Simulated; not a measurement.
## MgF2 with Cu replacing Mg: gradients before and after relaxing the atoms

Start: a supercell of MgF2 (space group Pnnm) built from a Materials Project structure (computed, not necessarily an observed phase), with all atoms left at the host's positions.

Space group P2/m (No. 10); a = 6.6322, b = 9.2770, c = 6.6322 Å, β = 91.11°.

| site | Wyckoff | site symmetry | x | y | z |
| --- | --- | --- | --- | --- | --- |
| Cu | 1d | 2/m | 0.5000 | 0.0000 | 0.0000 |
| Mg2 | 2j | 2 | 0.5000 | 0.3333 | 0.0000 |
| Mg4 | 1c | 2/m | 0.0000 | 0.0000 | 0.5000 |
| Mg5 | 2k | 2 | 0.0000 | 0.3333 | 0.5000 |
| Mg7 | 2i | 2 | 0.0000 | 0.8333 | 0.0000 |
| Mg9 | 1b | 2/m | 0.0000 | 0.5000 | 0.0000 |
| Mg10 | 2l | 2 | 0.5000 | 0.8333 | 0.5000 |
| Mg12 | 1h | 2/m | 0.5000 | 0.5000 | 0.5000 |
| F13 | 2m | m | 0.5172 | 0.0000 | 0.6970 |
| F14 | 4o | 1 | 0.5172 | 0.3333 | 0.6970 |
| F16 | 2m | m | 0.0172 | 0.0000 | 0.1970 |
| F17 | 4o | 1 | 0.0172 | 0.3333 | 0.1970 |
| F25 | 4o | 1 | 0.6970 | 0.8333 | 0.0172 |
| F27 | 2n | m | 0.6970 | 0.5000 | 0.0172 |
| F28 | 4o | 1 | 0.1970 | 0.8333 | 0.5172 |
| F30 | 2n | m | 0.1970 | 0.5000 | 0.5172 |

One atom of each set is listed; the run and its k-mesh use a cell of 36 atoms with edges of 6.63, 6.63, 9.28 Å.

Method: Kohn–Sham DFT, PBE, plane waves and PAW, scalar-relativistic, 420 eV cutoff, Γ-centred 3×3×2 k-points, Fermi–Dirac smearing 0.01 eV, cell charge -1.

The largest force at the start is 2.0 eV/Å. Relaxing the ions at fixed cell moves them by 0.255 Å at most (atom 32, F) and 0.111 Å rms.

```tsv
site	moved (Å)	first shell before	first shell after	V_zz before (10²¹ V/m²)	η before
Cu	0.000	6 F at 2.02–2.03 Å	6 F at 2.08–2.26 Å	-1.62	0.92
Mg2	0.005	6 F at 2.02–2.03 Å	6 F at 1.93–2.03 Å	-0.59	0.71
Mg5	0.008	6 F at 2.02–2.03 Å	6 F at 1.98–2.02 Å	0.67	0.37
Mg7	0.017	6 F at 2.02–2.03 Å	6 F at 1.92–2.07 Å	0.94	0.61
Mg9	0.000	6 F at 2.02–2.03 Å	6 F at 2.00–2.02 Å	0.66	0.50
Mg10	0.008	6 F at 2.02–2.03 Å	6 F at 1.98–2.03 Å	-0.64	0.75
Mg12	0.000	6 F at 2.02–2.03 Å	6 F at 2.00–2.01 Å	0.59	0.89
F13	0.098	1 Cu at 2.02 Å, 2 Mg at 2.03 Å	2 Mg at 1.98 Å, 1 Cu at 2.08 Å	-5.33	0.28
F17	0.103	3 Mg at 2.02–2.03 Å	3 Mg at 1.98–2.07 Å	-5.25	0.40
F25	0.255	2 Mg at 2.02–2.03 Å, 1 Cu at 2.03 Å	2 Mg at 1.92–1.93 Å, 1 Cu at 2.26 Å	-5.28	0.35
```

(1) What are V_zz and η after the relaxation?

Answers

(1) 

```json
{"site": "Cu", "V_zz after": "2.79", "η after": "0.74", "change of V_zz": "–"}
{"site": "Mg2", "V_zz after": "0.82", "η after": "0.04", "change of V_zz": "–"}
{"site": "Mg5", "V_zz after": "0.86", "η after": "0.26", "change of V_zz": "+0.19"}
{"site": "Mg7", "V_zz after": "-1.99", "η after": "0.58", "change of V_zz": "–"}
{"site": "Mg9", "V_zz after": "-0.39", "η after": "0.75", "change of V_zz": "–"}
{"site": "Mg10", "V_zz after": "-0.98", "η after": "0.28", "change of V_zz": "-0.34"}
{"site": "Mg12", "V_zz after": "-0.73", "η after": "0.65", "change of V_zz": "–"}
{"site": "F13", "V_zz after": "-5.32", "η after": "0.36", "change of V_zz": "+0.01"}
{"site": "F17", "V_zz after": "-5.50", "η after": "0.48", "change of V_zz": "-0.25"}
{"site": "F25", "V_zz after": "-4.54", "η after": "0.92", "change of V_zz": "+0.74"}
```

The largest change of V_zz along a kept axis is on F25, from -5.28 to -4.54. The whole tensor moves most on Cu, by 3.97 along its most changed direction. In per cent, |V_zz| changes by -14 to +5 on F (all sites that start above 2). Where |V_zz| stays above 0.1 and the axes keep their order, η moves most on F25, from 0.35 to 0.92. On Mg5 V_xx and V_yy change places (or their axes turn by over 50°), so the two values of η hide a larger change. On Cu, Mg7, Mg9, Mg2, Mg12 the largest principal value lies along another axis in the second run, so the two V_zz can't be compared directly. The table leaves out 6 of the 16 sites, with |V_zz| up to 5.85; their tensors move by 0.53 at most along any direction. The statements above cover all sites. The electronic state changes along with the positions (a gap opens), so the changes aren't those of geometry alone. The host's own positions weren't relaxed first, so part of the change far from the defect can be the host's relaxation.

The defect repeats with the cell of 36 atoms, so it feels its images: sites between two images don't show the values beside a lone defect, and zeros or small values of η there can come from the images' arrangement. F and Mg carry a gradient in the pure host already, so the values there aren't the defect's effect alone. A uniform background compensates the cell's charge.
Before: The run isn't spin-polarised, and a state with spin may lie lower. The defect cell has no gap above 0.1 eV on its mesh, so the values can hang on the smearing and the k-mesh. The neighbours have not yet relaxed around the defect (largest force 2.0 eV/Å), so a real crystal will differ.
After: The relaxation keeps the site symmetry 2/m of the start, so the impurity can't leave its site; a start off the site could end lower.

Of two timed runs behind this (inputs of 36 atoms), the shorter took 2.5 min of wall time and the longer 5.8 min, on one thread of Arm Neoverse V1. Launch command: `dft run input.yaml --threads 1 --pin off --max-ram 3072MiB --backend cpu --events-out ev --progress --plain --runs-dir out`. The machines were shared with other jobs. The program was a development build.
